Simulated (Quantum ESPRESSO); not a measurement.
# SiC (Moissanite 3C) (F-43m) in Quantum ESPRESSO: further runs, part 2 of 2

Quantum ESPRESSO 7.5. The steps go on from the part before.

### 3 Dielectric tensor, AM05

pw.in reads:

```
&CONTROL
  calculation = 'scf'
  prefix = 'pwscf'
  outdir = './tmp'
  pseudo_dir = './pseudo'
  tprnfor = .true.
  tstress = .true.
  disk_io = 'low'
/
&SYSTEM
  ibrav = 0
  nat = 2
  ntyp = 2
  ecutwfc = 45
  ecutrho = 360
  nbnd = 9
  input_dft = 'XC-000I-000I-120L-135L-000I-000I'
  occupations = 'smearing'
  smearing = 'fd'
  degauss = 0.00367493
/
&ELECTRONS
  conv_thr = 4d-10
  electron_maxstep = 120
  mixing_beta = 0.5
/
ATOMIC_SPECIES
Si    28.0850 si_pbe_v1.uspp.F.UPF
C     12.0110 c_pbe_v1.2.uspp.F.UPF
CELL_PARAMETERS bohr
   0.0000000000    4.1177132256    4.1177132256
   4.1177132256    0.0000000000    4.1177132256
   4.1177132256    4.1177132256    0.0000000000
ATOMIC_POSITIONS bohr
Si     0.0000000000    0.0000000000    0.0000000000
C      6.1765698383    6.1765698383    6.1765698383
K_POINTS automatic
8 8 8 1 1 1
```

scf2.in reads:

```
&CONTROL
  calculation = 'scf'
  prefix = 'pwscf'
  outdir = './tmp'
  pseudo_dir = './pseudo'
  tprnfor = .true.
  tstress = .true.
  disk_io = 'low'
/
&SYSTEM
  ibrav = 0
  nat = 2
  ntyp = 2
  ecutwfc = 45
  ecutrho = 360
  nbnd = 9
  input_dft = 'XC-000I-000I-120L-135L-000I-000I'
  occupations = 'fixed'
/
&ELECTRONS
  conv_thr = 1d-13
  electron_maxstep = 120
  mixing_beta = 0.5
  startingpot = 'file'
  startingwfc = 'file'
/
ATOMIC_SPECIES
Si    28.0850 si_pbe_v1.uspp.F.UPF
C     12.0110 c_pbe_v1.2.uspp.F.UPF
CELL_PARAMETERS bohr
   0.0000000000    4.1177132256    4.1177132256
   4.1177132256    0.0000000000    4.1177132256
   4.1177132256    4.1177132256    0.0000000000
ATOMIC_POSITIONS bohr
Si     0.0000000000    0.0000000000    0.0000000000
C      6.1765698383    6.1765698383    6.1765698383
K_POINTS automatic
8 8 8 1 1 1
```

ph.in reads:

```
dielectric of SiC
&INPUTPH
  prefix = 'pwscf'
  outdir = './tmp'
  tr2_ph = 1d-18
  fildyn = 'dyn'
  niter_ph = 90
  alpha_mix(1) = 0.7
  epsil = .true.
  trans = .false.
  zeu = .true.
/
0.0000000000 0.0000000000 0.0000000000
```

Potentials or basis: GBRV 1.5 PBE.

On the command line:

```bash
$ OMP_NUM_THREADS=1 pw.x -in pw.in > pw.out
$ OMP_NUM_THREADS=1 pw.x -in scf2.in > scf2.out
$ OMP_NUM_THREADS=1 ph.x -in ph.in > ph.out
```

pw.out:

```text
This program is part of the open-source Quantum ESPRESSO suite
     for quantum simulation of materials; please cite
         "P. Giannozzi et al., J. Phys.:Condens. Matter 21 395502 (2009);
         "P. Giannozzi et al., J. Phys.:Condens. Matter 29 465901 (2017);
         "P. Giannozzi et al., J. Chem. Phys. 152 154105 (2020);
     in publications or presentations arising from this work. More details at

     IMPORTANT: XC functional enforced from input :
     Exchange-correlation= XC-000I-000I-120L-135L-000I-000I
                           (   0   0 120 135   0   0   0)
     Any further DFT definition will be discarded
     Please, verify this is what you really want

     Message from routine setup:
     using ibrav=0 with symmetry is DISCOURAGED, use correct ibrav instead

     G-vector sticks info
     --------------------
     sticks:   dense  smooth     PW     G-vecs:    dense   smooth      PW
     Sum         847     421    151                16145     5769    1139

     Using Slab Decomposition

     bravais-lattice index     =            0
     lattice parameter (alat)  =       5.8233  a.u.
     unit-cell volume          =     139.6363 (a.u.)^3
     number of atoms/cell      =            2
     number of atomic types    =            2
     number of electrons       =         8.00
     number of Kohn-Sham states=            9
     kinetic-energy cutoff     =      45.0000  Ry
     charge density cutoff     =     360.0000  Ry
     scf convergence threshold =      4.0E-10
     mixing beta               =       0.5000
     number of iterations used =            8  plain     mixing
     Exchange-correlation= XC-000I-000I-120L-135L-000I-000I
                           (   0   0 120 135   0   0   0)

     celldm(1)=   5.823326  celldm(2)=   0.000000  celldm(3)=   0.000000
     celldm(4)=   0.000000  celldm(5)=   0.000000  celldm(6)=   0.000000

     crystal axes: (cart. coord. in units of alat)
               a(1) = (   0.000000   0.707107   0.707107 )
               a(2) = (   0.707107   0.000000   0.707107 )
               a(3) = (   0.707107   0.707107   0.000000 )

     reciprocal axes: (cart. coord. in units 2 pi/alat)
               b(1) = ( -0.707107  0.707107  0.707107 )
               b(2) = (  0.707107 -0.707107  0.707107 )
               b(3) = (  0.707107  0.707107 -0.707107 )

     PseudoPot. # 1 for Si read from file:
     si_pbe_v1.uspp.F.UPF
     Pseudo is Ultrasoft + core correction, Zval =  4.0
     Generated by new atomic code, or converted to UPF format
     Using radial grid of  899 points,  6 beta functions with:
                l(1) =   0
                l(2) =   0
                l(3) =   1
                l(4) =   1
                l(5) =   2
                l(6) =   2
     Q(r) pseudized with  8 coefficients,  rinner =    0.900   0.900   0.900
                                                       0.900   0.900

     PseudoPot. # 2 for C  read from file:
     c_pbe_v1.2.uspp.F.UPF
     Pseudo is Ultrasoft + core correction, Zval =  4.0
     Generated by new atomic code, or converted to UPF format
     Using radial grid of  721 points,  4 beta functions with:
                l(1) =   0
                l(2) =   0
                l(3) =   1
                l(4) =   1
     Q(r) pseudized with  8 coefficients,  rinner =    1.100   1.100   1.100

     atomic species   valence    mass     pseudopotential
     Si                4.00    28.08500     Si( 1.00)
     C                 4.00    12.01100     C ( 1.00)

     24 Sym. Ops. (no inversion) found

   Cartesian axes

     site n.     atom                  positions (alat units)
         1        Si     tau(   1) = (   0.0000000   0.0000000   0.0000000  )
         2        C      tau(   2) = (   1.0606602   1.0606602   1.0606602  )

     number of k points=    60  Fermi-Dirac smearing, width (Ry)=  0.0037
                       cart. coord. in units 2pi/alat
        k(    1) = (   0.0441942   0.0441942   0.0441942), wk =   0.0078125
        k(    2) = (   0.1325825   0.1325825  -0.0441942), wk =   0.0234375
        k(    3) = (   0.2209709   0.2209709  -0.1325825), wk =   0.0234375
        k(    4) = (   0.3093592   0.3093592  -0.2209709), wk =   0.0234375
        k(    5) = (  -0.3093592  -0.3093592   0.3977476), wk =   0.0234375
        k(    6) = (  -0.2209709  -0.2209709   0.3093592), wk =   0.0234375
[... 52 lines left out ...]
        k(   59) = (   0.3093592   0.3093592   0.3093592), wk =   0.0078125
        k(   60) = (  -0.3093592  -0.3093592   0.9280777), wk =   0.0234375

     Dense  grid:    16145 G-vectors     FFT dimensions: (  36,  36,  36)

     Smooth grid:     5769 G-vectors     FFT dimensions: (  25,  25,  25)

     WARNING: libxc functional with ID  120 depends
      on external parameters: check the user_guide of
      QE if you need to modify them or to check their
      default values.

     WARNING: libxc functional with ID  135 depends
      on external parameters: check the user_guide of
      QE if you need to modify them or to check their
      default values.

     Initial potential from superposition of free atoms

     starting charge       7.9993, renormalised to       8.0000
     Starting wfcs are    8 randomized atomic wfcs +    1 random wfcs

     Self-consistent Calculation

     iteration #  1     ecut=    45.00 Ry     beta= 0.50
     Davidson diagonalization with overlap
     ethr =  1.00E-02,  avg # of iterations =  5.2

     total energy              =     -20.91487226 Ry
     estimated scf accuracy    <       0.39188588 Ry

     iteration #  2     ecut=    45.00 Ry     beta= 0.50
     Davidson diagonalization with overlap
     ethr =  4.90E-03,  avg # of iterations =  1.6

     total energy              =     -21.00590706 Ry
     estimated scf accuracy    <       0.02065371 Ry

     iteration #  3     ecut=    45.00 Ry     beta= 0.50
     Davidson diagonalization with overlap
     ethr =  2.58E-04,  avg # of iterations =  2.2
[... 22 lines left out ...]
     total energy              =     -21.00869401 Ry
     estimated scf accuracy    <       0.00000007 Ry

     iteration #  7     ecut=    45.00 Ry     beta= 0.50
     Davidson diagonalization with overlap
     ethr =  9.32E-10,  avg # of iterations =  2.4

     total energy              =     -21.00869403 Ry
     estimated scf accuracy    <       0.00000003 Ry

     iteration #  8     ecut=    45.00 Ry     beta= 0.50
     Davidson diagonalization with overlap
     ethr =  4.32E-10,  avg # of iterations =  2.0

     End of self-consistent calculation

          k = 0.0442 0.0442 0.0442 (   722 PWs)   bands (ev):

    -5.9113   9.0391   9.4151   9.4151  15.8126  16.7630  16.8039  16.8039
    23.3651

          k = 0.1326 0.1326-0.0442 (   705 PWs)   bands (ev):

    -5.5047   7.4838   8.7123   9.3641  16.0423  16.9045  17.0084  17.8720
    21.6654

          k = 0.2210 0.2210-0.1326 (   715 PWs)   bands (ev):

    -4.5189   4.6837   8.2191   8.9740  15.5379  17.1526  17.2544  18.8896
    21.7910

          k = 0.3094 0.3094-0.2210 (   718 PWs)   bands (ev):

    -3.1126   2.0406   8.0022   8.5488  15.1558  16.6168  16.8341  19.6679
    24.0415
[... 103 lines left out ...]
    -1.7203   1.6781   5.3747   7.4069  14.1317  17.3751  19.3447  20.4805
    22.8812

          k = 0.2210-0.3094 0.3977 (   713 PWs)   bands (ev):

    -2.5458   1.4918   7.4742   8.1765  15.1403  16.1898  17.4185  20.0813
    23.9281

          k =-0.6629 0.0442 0.0442 (   712 PWs)   bands (ev):

    -1.0674   1.8392   5.9495   6.3104  10.9714  13.9345  23.1509  23.1795
    23.9986

          k =-0.5745 0.1326-0.0442 (   712 PWs)   bands (ev):

    -1.8328   2.8232   5.5661   6.3261  12.1023  15.0672  21.0708  22.4678
    23.5600

          k =-0.4861 0.2210-0.1326 (   711 PWs)   bands (ev):

    -2.3934   2.5759   5.9649   7.1752  13.7037  17.3470  18.8067  20.0324
    23.1580

          k =-0.4861 0.0442 0.0442 (   711 PWs)   bands (ev):

    -2.9890   4.1047   6.5663   6.7997  12.0286  14.6656  21.3279  21.5262
    22.8766

          k =-0.3977 0.1326-0.0442 (   713 PWs)   bands (ev):

    -3.7414   4.7386   6.7474   7.5382  13.6757  16.1758  18.9354  20.1560
    22.1881

          k =-0.3094 0.0442 0.0442 (   704 PWs)   bands (ev):

    -4.7029   6.4084   7.8412   7.9001  14.1620  16.3422  18.9786  19.2796
    20.7699

          k = 0.1326 0.1326 0.1326 (   712 PWs)   bands (ev):

    -5.3041   6.6016   9.0674   9.0674  15.6503  17.2780  17.2780  18.0274
    22.2404

          k = 0.2210 0.2210 0.0442 (   712 PWs)   bands (ev):

    -4.7096   5.6248   7.4392   9.1393  16.2591  17.0263  17.3383  18.3914
    20.8681
[... 118 lines left out ...]
    -1.5626   1.8037   5.0334   7.3081  13.3103  18.0732  19.5218  20.2548
    23.0218

          k = 0.3094 0.3094 0.3094 (   715 PWs)   bands (ev):

    -2.7231   1.3156   8.4410   8.4410  14.8638  16.6581  16.6581  19.3881
    25.3031

          k =-0.3094-0.3094 0.9281 (   709 PWs)   bands (ev):

    -2.1979   1.1553   7.1179   8.1234  14.8985  16.5337  17.3690  20.3704
    24.5653

     the Fermi energy is    10.1943 ev

!    total energy              =     -21.00869403 Ry
     estimated scf accuracy    <          5.9E-11 Ry
     smearing contrib. (-TS)   =      -0.00000000 Ry
     internal energy E=F+TS    =     -21.00869403 Ry

     The total energy is F=E-TS. E is the sum of the following terms:
     one-electron contribution =       5.63682877 Ry
     hartree contribution      =       2.28085867 Ry
     xc contribution           =      -7.99515971 Ry
     ewald contribution        =     -20.93122177 Ry

     convergence has been achieved in   8 iterations

     Forces acting on atoms (cartesian axes, Ry/au):

     atom    1 type  1   force =    -0.00000000    0.00000000    0.00000000
     atom    2 type  2   force =    -0.00000000   -0.00000000    0.00000000

     Total force =     0.000000     Total SCF correction =     0.000000

     Computing stress (Cartesian axis) and pressure

          total   stress  (Ry/bohr**3)                   (kbar)     P=        5.28
   0.00003590  -0.00000000  -0.00000000            5.28       -0.00       -0.00
  -0.00000000   0.00003590  -0.00000000           -0.00        5.28       -0.00
  -0.00000000  -0.00000000   0.00003590           -0.00       -0.00        5.28

=------------------------------------------------------------------------------=
   JOB DONE.
=------------------------------------------------------------------------------=
```

What came out:

| Property | Result |
| --- | --- |
| Free energy | -285.8378 eV |
| Pressure | 0.5 GPa |
| Electronic dielectric tensor (diagonal) | 7.09 |
| Born charges (mean of the diagonal) | Si +2.72; C -2.72 e |

Electronic dielectric tensor:
```
7.09 0.00 0.00
0.00 7.09 0.00
0.00 0.00 7.09
```

Born effective charge tensors (e):
atom 1, Si
```
2.72 0.00 0.00
0.00 2.72 0.00
0.00 0.00 2.72
```
atom 2, C
```
-2.72  0.00  0.00
 0.00 -2.72  0.00
 0.00  0.00 -2.72
```

Caveat: the potentials were made for another functional, which shifts forces and pressure.

### 4 Against experiment

Step 2. Measured high-frequency dielectric constant of SiC: 6.49 (quoted in “Infrared properties of SiC particles”, 1999, arxiv:astro-ph/9903031). This calculation gives 6.67 (+2.8 %).

Step 3. Measured high-frequency dielectric constant of SiC: 6.49 (quoted in “Infrared properties of SiC particles”, 1999, arxiv:astro-ph/9903031). This calculation gives 7.09 (+9.3 %).
